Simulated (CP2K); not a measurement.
## W under changes of volume

One of the cells (15.848 Å³/atom); the others are scaled copies at fixed shape and fractional positions:

```
W
1.0
     2.74070    0.00000    0.00000
    -0.91357    2.58396    0.00000
    -0.91357   -1.29198    2.23777
W
1
Direct
  0.00000 0.00000 0.00000
```

| Quantity | Value |
| --- | --- |
| Program | CP2K 2026.2 |
| Functional | LDA |
| Potentials or basis | GTH_POTENTIALS W GTH-PADE-q14; TZVP-MOLOPT-PBE-GTH basis |
| Density cutoff | 6123 eV |
| k mesh | 12 × 12 × 12 |
| Occupations | fermi-dirac, width 0.05 eV |
| Spin | no spin polarisation |

| volume (Å³/atom) | energy over the lowest point (meV/atom) | pressure (GPa) |
| --- | --- | --- |
| 14.897 | 0.00 | -21.0 |
| 15.214 | 58.26 | -37.6 |
| 15.531 | 148.33 | -53.3 |
| 15.848 | 269.73 | -67.7 |
| 16.165 | 422.94 | -80.4 |
| 16.482 | 597.77 | -92.6 |
| 16.798 | ? | ? |

Question: What does the run at 16.798 Å³/atom give?

Answer: Energy over the lowest point 797.80 meV/atom; pressure -103.2 GPa.

Worked out: A Birch-Murnaghan fit of order 3 (a polynomial in V^(-2/3)) to the other rows has its minimum at 14.58 Å³/atom, just outside them, with B0 = V·E''(V) = 945 GPa and B' = 3.1. It gives 797.96 meV/atom at 16.798 Å³/atom, against the run's 797.80, and -dE/dV = -106.9 GPa, against -103.2.

Energies are extrapolated to zero smearing.

Caveats: the basis of atomic orbitals isn't converged, which shifts pressures, moduli and gaps; the run breaks the cell's symmetry a little (some runs).

Timing: 7 timed runs behind this (LDA single point) needed 98 s to 1.8 min of wall time each (median 1.7 min), on one thread of Arm Neoverse V2. Launch command: `OMP_NUM_THREADS=1 cp2k.psmp -i w_eos.inp -o w_eos.out`. The hosts were shared, so the times are rough.
